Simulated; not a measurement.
# SnS: gaps at several levels of theory, part 2 of 2

Aim: the band edges of SnS at several levels of theory, all at one geometry, and what each level costs.

DFT PBEsol, scalar-relativistic, plane waves, PAW. Steps at another level of theory say so in their titles or inputs.

## (4) Levels with PBEsol, spin-orbit coupling

The input, input.yaml:

```yaml
crystal:
  lattice:
    - [11.0974170139, 0.0, 0.0]
    - [0.0, 3.9844784871, 0.0]
    - [0.0, 0.0, 4.2312674512]
  atoms:
    - { symbol: Sn, position: [0.1185181582, 0.25, 0.1109039292] }
    - { symbol: Sn, position: [0.3814818418, 0.75, 0.6109039292] }
    - { symbol: Sn, position: [0.6185181582, 0.25, 0.3890960708] }
    - { symbol: Sn, position: [0.8814818418, 0.75, 0.8890960708] }
    - { symbol: S, position: [0.8533068368, 0.25, 0.4741376224] }
    - { symbol: S, position: [0.6466931632, 0.75, 0.9741376224] }
    - { symbol: S, position: [0.3533068368, 0.25, 0.0258623776] }
    - { symbol: S, position: [0.1466931632, 0.75, 0.5258623776] }
basis:
  ecutwfc: 420
kpoints:
  mp_grid: { grid: [4, 8, 6] }
  band_path:
    path:
      - [0.0, 0.0, 0.0]
      - [0.5, 0.0, 0.0]
      - [0.5, 0.5, 0.0]
      - [0.0, 0.5, 0.0]
      - [0.0, 0.0, 0.5]
      - [0.5, 0.0, 0.5]
      - [0.5, 0.5, 0.5]
      - [0.0, 0.5, 0.5]
      - [0.0, 0.0, 0.434896]
      - [0.0, 0.315104, 0.0]
    npoints: 1
hamiltonian:
  xc: pbesol
scf:
  occupations: { method: gaussian, width: 0.02 }
  n_extra_bands: 14
output:
  eigenvalues: true
magnetization:
  noncollinear: true
  spin_orbit: true
```

On the command line:

```
$ dft run input.yaml --threads 4 --pin off --max-ram 10240MiB --backend cpu --events-out ev --progress --plain --runs-dir out
```

The log of the run:

```text
Warning: RAYON_NUM_THREADS=4 ignored (pool sized by the plan → 4); use --threads N
scf.n_extra_bands = 14 over 80 filled bands (N_el = 80.0): the run solves 94 bands
Engine: dft, aarch64-unknown-linux-gnu
Pseudopotentials: kind: paw_fr
Pseudopotential: Sn, paw_fr, valence charge 14, recommended cutoff 420 eV (normal), Sn.paw#standard-fr
Pseudopotential: S, paw_fr, valence charge 6, recommended cutoff 420 eV (normal), S.paw#standard-fr
Functional definition: PBEsol
  exchange = pbesol_x
  correlation = pbesol_c
non-collinear run that drives no moment, with spin-orbit: no starting moment large enough to seed its density (crystal.atoms[].spin), no starting occupations that ask for one, no magnetisation constraint and no magnetic field, so the semilocal B_xc is pinned to zero
Crystal: 8 atoms, lattice volume = 187.096 Å³
Basis set: ecut = 420 eV, 3651 PW (Γ)
Bands: 94, of which v1, the nominal top of the filled ones, is band 80 counted from 1 (79 counted from 0)
Symmetry: 8 space group operations + 8 with time reversal
Magnetic group: BNS 62.442 (UNI 540), of the structure as read, at distance tolerance 5.7e-5 Å
k-points: 60 of 192
Projection manifold: j_resolved (fully-relativistic pseudo-atomic orbitals)
Non-local potential: Sn, projectors of the file, l = 0: 2, l = 1: 4, l = 2: 4, l = 3: 4
Non-local potential: S, projectors of the file, l = 0: 2, l = 1: 4, l = 2: 4
PAW form: soft (Blöchl's): semilocal exchange-correlation on the pseudo side does not see the compensation charge
PAW frozen core: Sn, regenerated for the run's functional, and the local potential with it (the file was generated under x = pbe(κ = 0.804, μ = 0.2195149727645171), c = pbe(β = 0.06672455060314922))
PAW frozen core: S, regenerated for the run's functional, and the local potential with it (the file was generated under x = pbe(κ = 0.804, μ = 0.2195149727645171), c = pbe(β = 0.06672455060314922))
PAW one-centre angular grid: Sn, 590 points (default); XC on 64 Gauss nodes
PAW one-centre angular grid: S, 110 points (default); XC on 64 Gauss nodes
Initial density: superposition of atomic densities (chi_scale 0.1, normalization cell, long waves kept (reshape's long-wave potential 0.02 eV rms))
Initial wavefunctions: pseudopotential atomic-orbital guess
Functional: x = pbesol(κ = 0.804, μ = 0.12345679012345678), c = pbesol(β = 0.046)
SCF iter   1: F=—  HF=-27351.164818 eV  |F-HF|=—  |Δ(HF+E_count)|=         —  Δρ=2.17e-2  dr2=9.69e-1  dr2_m=0.00e0 (ungated)  ethr=3.10e-3  |M|=0.00e0 ∫|m|=0.00e0 μB  |m|>n=0.0e0 m-floor=0.0e0 τ_xc=0.0e0  β_m=0.30  ⟨swp⟩=7.0  Hψ=13538  notcnv=0  defer=18
preconditioner: auto → Resta (q_TF=auto, 2.368 Å⁻¹)  ε∞=3.3  [insulator: Δε(μ)=0.792 eV  Ē_g=16.126 eV  σ=0.020 eV  W_gap=1.00  n_scr=48 (ndim 8)  ℏωp=24.3 eV  f_vac=0.000  D(μ)=0.00/eV (n_scr^D=0)  ε∞_Penn≈3.3]
spin=Noncollinear: Resta preconditioning applied to the charge; magnetization (m_x, m_y, m_z) channels mix plain (no charge-response kernel on spin).
SCF iter   2: F=—  HF=-27351.019126 eV  |F-HF|=—  |Δ(HF+E_count)|=   1.46e-1  Δρ=1.54e-2  dr2=4.41e-1  dr2_m=0.00e0 (ungated)  ethr=1.21e-3  |M|=0.00e0 ∫|m|=0.00e0 μB  |m|>n=0.0e0 m-floor=0.0e0 τ_xc=0.0e0  β_m=0.61  ⟨swp⟩=1.9  Hψ=3429  notcnv=0  defer=406
SCF iter   3: F=—  HF=-27350.932213 eV  |F-HF|=—  |Δ(HF+E_count)|=   8.69e-2  Δρ=2.64e-3  dr2=1.15e-2  dr2_m=0.00e0 (ungated)  ethr=5.52e-4  |M|=0.00e0 ∫|m|=0.00e0 μB  |m|>n=0.0e0 m-floor=0.0e0 τ_xc=0.0e0  β_m=0.71  ⟨swp⟩=3.1  Hψ=5147  notcnv=0  defer=480
SCF iter   4: F=—  HF=-27350.933168 eV  |F-HF|=—  |Δ(HF+E_count)|=   9.55e-4  Δρ=5.04e-4  dr2=4.25e-4  dr2_m=0.00e0 (ungated)  ethr=1.44e-5  |M|=0.00e0 ∫|m|=0.00e0 μB  |m|>n=0.0e0 m-floor=0.0e0 τ_xc=0.0e0  β_m=0.81  ⟨swp⟩=3.0  Hψ=3956  notcnv=0  defer=480
SCF iter   5: F=—  HF=-27350.933376 eV  |F-HF|=—  |Δ(HF+E_count)|=   2.08e-4  Δρ=1.53e-4  dr2=5.47e-5  dr2_m=0.00e0 (ungated)  ethr=5.32e-7  |M|=0.00e0 ∫|m|=0.00e0 μB  |m|>n=0.0e0 m-floor=0.0e0 τ_xc=0.0e0  β_m=0.84  ⟨swp⟩=2.0  Hψ=3376  notcnv=0  defer=480
SCF iter   6: F=—  HF=-27350.933372 eV  |F-HF|=—  |Δ(HF+E_count)|=   3.64e-6  Δρ=4.24e-5  dr2=3.94e-6  dr2_m=0.00e0 (ungated)  ethr=6.84e-8  |M|=0.00e0 ∫|m|=0.00e0 μB  |m|>n=0.0e0 m-floor=0.0e0 τ_xc=0.0e0  β_m=0.87  ⟨swp⟩=3.0  Hψ=5142  notcnv=0  defer=480
SCF iter   7: F=—  HF=-27350.933374 eV  |F-HF|=—  |Δ(HF+E_count)|=   1.26e-6  Δρ=9.40e-6  dr2=1.72e-7  dr2_m=0.00e0 (ungated)  ethr=4.93e-9  |M|=0.00e0 ∫|m|=0.00e0 μB  |m|>n=0.0e0 m-floor=0.0e0 τ_xc=0.0e0  β_m=0.84  ⟨swp⟩=3.0  Hψ=4988  notcnv=0  defer=480
SCF iter   8: F=-27350.933374 eV  HF=-27350.933374 eV  |F-HF|=4.05e-9  |Δ(HF+E_count)|=   2.96e-8  Δρ=2.84e-6  dr2=1.01e-8  dr2_m=0.00e0 (ungated)  ethr=1.25e-10  |M|=0.00e0 ∫|m|=0.00e0 μB  |m|>n=0.0e0 m-floor=0.0e0 τ_xc=0.0e0  ⟨swp⟩=9.8  Hψ=10052  notcnv=0
SCF 1 converged in 8 iterations: F = -27350.933374 eV  dr2 = 1.01e-8
NSCF: frozen V_eff on 10 k-points
SCF converged after 8 iterations
Magnetization: |M| = 0.0000 μB,  M = (+0.0000, +0.0000, +0.0000) μB
Absolute magnetization: 0.0000 μB (∫|m|)
  site 0: m = (+0.0000, +0.0000, +0.0000) μB, |m| = 0.0000 μB  (R = 1.08 Å)
  site 1: m = (+0.0000, +0.0000, +0.0000) μB, |m| = 0.0000 μB  (R = 1.08 Å)
  site 2: m = (+0.0000, +0.0000, +0.0000) μB, |m| = 0.0000 μB  (R = 1.08 Å)
  site 3: m = (+0.0000, +0.0000, +0.0000) μB, |m| = 0.0000 μB  (R = 1.08 Å)
  site 4: m = (+0.0000, +0.0000, +0.0000) μB, |m| = 0.0000 μB  (R = 1.08 Å)
  site 5: m = (+0.0000, +0.0000, +0.0000) μB, |m| = 0.0000 μB  (R = 1.08 Å)
  site 6: m = (+0.0000, +0.0000, +0.0000) μB, |m| = 0.0000 μB  (R = 1.08 Å)
  site 7: m = (+0.0000, +0.0000, +0.0000) μB, |m| = 0.0000 μB  (R = 1.08 Å)
Free energy (F): -27350.933374 eV
Harris-Foulkes:  -27350.933374 eV  (|F-HF|=4.05e-9)
Internal energy: -27350.933374 eV  (E = F + TS)
E sigma→0 (E₀):  -27350.933374 eV
Fermi energy:    8.993267 eV
--- Per-component energies (eV) ---
  E_band       = -376.893698
  E_kinetic    = 1170.384871
  E_local      = -4167.797698  (includes V_loc(G=0)·N_el)
  E_nonlocal   = -7.418089
  E_hartree    = 2394.992860
  E_xc         = -1905.234785
  E_vxc        = -739.821880  (∫ρ·V_xc dr)
  E_paw        = -18595.615250  (= ΣΔE_a)
  E_vpaw       = -1422.221630  (= ΣTr[D̂ρ^β])
  E_aug_tail   = 0.000005  (compensation charges beyond the density's cutoff)
  E_ewald      = -6241.646028
  E_core_change = 1.400741  (= ΣΔE_core)
  E_smearing   = -0.000000  (= −TS)
  E_closure    = -0.000000  (closes the sum)
  Σ components = -27350.933374   (vs F -27350.933374, Δ=0.00e0)
--- Band table (eV; the first three rows and the last of 60) ---
  k-point 0: bands = ["-13.1739", "-13.1739", "-13.1717", "-13.1717", "-13.1705", "-13.1705", "-13.1668", "-13.1668", "-13.1463", "-13.1463", "-13.1437", "-13.1437", "-13.1335", "-13.1335", "-13.1294", "-13.1294", "-12.1496", "-12.1496", "-12.1423", "-12.1423", "-12.1415", "-12.1415", "-12.1382", "-12.1382", "-12.1288", "-12.1288", "-12.1252", "-12.1252", "-12.1150", "-12.1150", "-12.1043", "-12.1043", "-12.0961", "-12.0961", "-12.0926", "-12.0926", "-12.0801", "-12.0801", "-12.0686", "-12.0686", "-5.3734", "-5.3734", "-4.9894", "-4.9894", "-4.0938", "-4.0938", "-3.4886", "-3.4886", "1.3554", "1.3554", "2.5599", "2.5599", "2.8597", "2.8597", "3.8836", "3.8836", "3.8954", "3.8954", "4.8723", "4.8723", "4.9861", "4.9861", "4.9984", "4.9984", "5.3848", "5.3848", "5.4684", "5.4684", "6.0297", "6.0297", "6.4386", "6.4386", "6.6473", "6.6473", "7.3373", "7.3373", "7.8261", "7.8261", "7.9647", "7.9647", "9.3499", "9.3499", "11.5868", "11.5868", "11.6046", "11.6046", "11.7422", "11.7422", "12.0195", "12.0195", "12.3835", "12.3835", "12.9109", "12.9109"]
  k-point 1: bands = ["-13.1735", "-13.1735", "-13.1713", "-13.1713", "-13.1706", "-13.1706", "-13.1672", "-13.1672", "-13.1455", "-13.1455", "-13.1433", "-13.1433", "-13.1326", "-13.1326", "-13.1290", "-13.1290", "-12.1497", "-12.1497", "-12.1435", "-12.1435", "-12.1411", "-12.1411", "-12.1377", "-12.1377", "-12.1277", "-12.1277", "-12.1250", "-12.1250", "-12.1122", "-12.1122", "-12.1030", "-12.1030", "-12.0955", "-12.0955", "-12.0930", "-12.0930", "-12.0797", "-12.0797", "-12.0700", "-12.0700", "-5.2303", "-5.2303", "-4.8577", "-4.8577", "-4.0605", "-4.0605", "-3.5182", "-3.5182", "0.8834", "0.8834", "2.2125", "2.2125", "2.5163", "2.5163", "3.1655", "3.1655", "3.5856", "3.5856", "5.0677", "5.0677", "5.1098", "5.1098", "5.5470", "5.5470", "5.6554", "5.6554", "6.1416", "6.1416", "6.1950", "6.1950", "6.6924", "6.6924", "6.8231", "6.8231", "7.5345", "7.5345", "7.9009", "7.9009", "8.0032", "8.0032", "9.4881", "9.4881", "10.7141", "10.7141", "11.5430", "11.5430", "11.7208", "11.7208", "11.8371", "11.8371", "11.9293", "11.9293", "12.7933", "12.7933"]
  k-point 2: bands = ["-13.1727", "-13.1727", "-13.1710", "-13.1710", "-13.1704", "-13.1704", "-13.1681", "-13.1681", "-13.1438", "-13.1438", "-13.1426", "-13.1426", "-13.1305", "-13.1305", "-13.1285", "-13.1285", "-12.1497", "-12.1497", "-12.1462", "-12.1462", "-12.1399", "-12.1399", "-12.1372", "-12.1372", "-12.1257", "-12.1257", "-12.1247", "-12.1247", "-12.1062", "-12.1062", "-12.1010", "-12.1010", "-12.0942", "-12.0942", "-12.0932", "-12.0932", "-12.0784", "-12.0784", "-12.0731", "-12.0731", "-4.8429", "-4.8429", "-4.4998", "-4.4998", "-4.0789", "-4.0789", "-3.6757", "-3.6757", "0.2819", "0.2819", "1.2391", "1.2391", "1.7444", "1.7444", "2.4746", "2.4746", "3.8190", "3.8190", "5.3034", "5.3034", "5.5950", "5.5950", "5.9789", "5.9789", "6.3366", "6.3366", "6.4212", "6.4212", "6.5270", "6.5270", "6.7445", "6.7445", "7.2407", "7.2407", "7.9611", "7.9611", "8.1741", "8.1741", "8.5815", "8.5815", "9.6225", "9.6225", "10.1593", "10.1593", "10.4039", "10.4039", "10.6823", "10.6823", "11.1605", "11.1605", "11.4671", "11.4671", "11.6700", "11.6700"]
  k-point 59: bands = ["-13.1725", "-13.1725", "-13.1725", "-13.1725", "-13.1682", "-13.1682", "-13.1682", "-13.1682", "-13.1391", "-13.1391", "-13.1391", "-13.1391", "-13.1334", "-13.1334", "-13.1334", "-13.1334", "-12.1464", "-12.1464", "-12.1464", "-12.1464", "-12.1423", "-12.1423", "-12.1423", "-12.1423", "-12.1244", "-12.1244", "-12.1244", "-12.1244", "-12.1143", "-12.1143", "-12.1143", "-12.1143", "-12.0799", "-12.0799", "-12.0799", "-12.0799", "-12.0756", "-12.0756", "-12.0756", "-12.0756", "-3.7068", "-3.7068", "-3.7068", "-3.7068", "-3.6991", "-3.6991", "-3.6991", "-3.6991", "1.7907", "1.7907", "1.7907", "1.7907", "1.7927", "1.7927", "1.7927", "1.7927", "3.6702", "3.6702", "3.6702", "3.6702", "3.6826", "3.6826", "3.6826", "3.6826", "4.5071", "4.5071", "4.5071", "4.5071", "4.5537", "4.5537", "4.5537", "4.5537", "6.8527", "6.8527", "6.8527", "6.8527", "6.8813", "6.8813", "6.8813", "6.8813", "11.1225", "11.1225", "11.1225", "11.1225", "11.2060", "11.2060", "11.2060", "11.2060", "13.2581", "13.2581", "13.2581", "13.2581", "13.3440", "13.3440"]
```

Run time: 81 s. Hardware: 4 threads of Arm Neoverse V1, shared host; peak memory 2.2 GiB.

Levels at named points, in eV from the top of the last band filled by count:

| point | band 78 | band 79 | band 80 | band 81 | band 82 | band 83 |
| --- | --- | --- | --- | --- | --- | --- |
| Γ | -0.91 | -0.77 | -0.77 | 0.61 | 0.61 | 2.85 |
| X | -0.80 | -0.80 | -0.80 | 2.49 | 2.49 | 2.49 |
| S | -1.09 | -1.09 | -1.09 | 1.43 | 1.43 | 1.43 |
| Y | -0.87 | -0.87 | -0.87 | 0.97 | 0.97 | 0.97 |
| Z | -0.19 | -0.19 | -0.19 | 1.25 | 1.25 | 1.25 |
| U | -0.10 | -0.10 | -0.10 | 1.16 | 1.16 | 1.16 |
| R | -1.85 | -1.85 | -1.85 | 2.39 | 2.39 | 2.39 |
| T | -1.69 | -1.69 | -1.69 | 2.61 | 2.61 | 2.61 |
| top* | -0.50 | 0.00 | 0.00 | 0.98 | 0.98 | 1.38 |
| bottom* | -0.99 | -0.11 | -0.11 | 0.53 | 0.53 | 1.38 |

* Points where the relaxation's level has its edges, typed into the path; another level's edges can lie beside them.

## (5) All levels side by side

| level | k mesh | gap (eV) | least direct gap (eV) | top at | bottom at | CPU time (s) |
| --- | --- | --- | --- | --- | --- | --- |
| PBEsol | 4×8×6 | 0.56 | 0.66 | (0.00, 0.00, 0.43) | (0.00, 0.32, 0.00) | 41 |
| PBEsol, spin-orbit coupling | 4×8×6 | 0.53 | 0.64 | (0.00, 0.00, 0.43) | (0.00, 0.32, 0.00) | 320 |

Gaps are by band count over the mesh and the named points; a gap of 0 means that the bands overlap or touch.

## (6) Outcome

What follows sums up all 2 parts.

| quantity | value |
| --- | --- |
| gap, PBEsol | 0.56 eV, indirect |
| gap, PBEsol, spin-orbit coupling | 0.53 eV, indirect |

**Reading.** The gap runs from 0.53 eV (PBEsol, spin-orbit coupling) to 0.56 eV (PBEsol). PBEsol, spin-orbit coupling took about 7.7 times the CPU time of PBEsol, on unlike meshes where the table says so. A measured gap of SnS is 1.09 eV (indirect; 300 K; “Linear dichroism of the optical properties of SnS and SnSe van der Waals crystals”, 2024, arxiv:2409.17412); the calculated 0.56 eV misses it by -0.53 eV. 2 values of this kind are on record (1.09 to 1.16 eV); this one was drawn at random. That is PBEsol, the nearest rung, at the geometry relaxed with PBEsol, without temperature or excitons.

These are semilocal Kohn-Sham gaps, which aren't the measured quantity. Such gaps usually fall short of the measured ones.
